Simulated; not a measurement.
Runs of the program on MnO. Symmetry: Fm-3m, No. 225, cubic system. Conventional cell: a = 4.448 Å, b = 4.448 Å, c = 4.448 Å, α = 90.00°, β = 90.00°, γ = 90.00°. Around Mn (site symmetry m-3m) lie 6 O at 2.22 Å. O (site symmetry m-3m) is surrounded by 6 Mn at 2.22 Å. The cell is a database's computed one.

```csv
fixed moment (μB),pressure (GPa)
1.0,-24.4
4.8,(a)
2.0,-29.4
4.0,-12.8
3.0,-23.4
```

Alike in all rows: task single point; level PBE; potentials or basis all-electron LAPW, scalar-relativistic; spin collinear, ferromagnetic start; cell as given; k mesh 10 × 10 × 10; cutoff (eV) 324; smearing fermi-dirac 0.05 eV; basis error allowed 0.001 eV/atom.

Fill in the values left out.

(a) 0.2.

Caveats: the total moment is fixed, so each spin has its own Fermi level; the pressure on the cell as given is tens of GPa (some runs).

Time and hardware: 5 timed runs behind this (PBE single point; inputs of 2 atoms) took 8.8 to 33 s of wall time each (median 14 s), on 2 threads of Arm Neoverse V1. The hosts were shared with other jobs. The program was a development build.
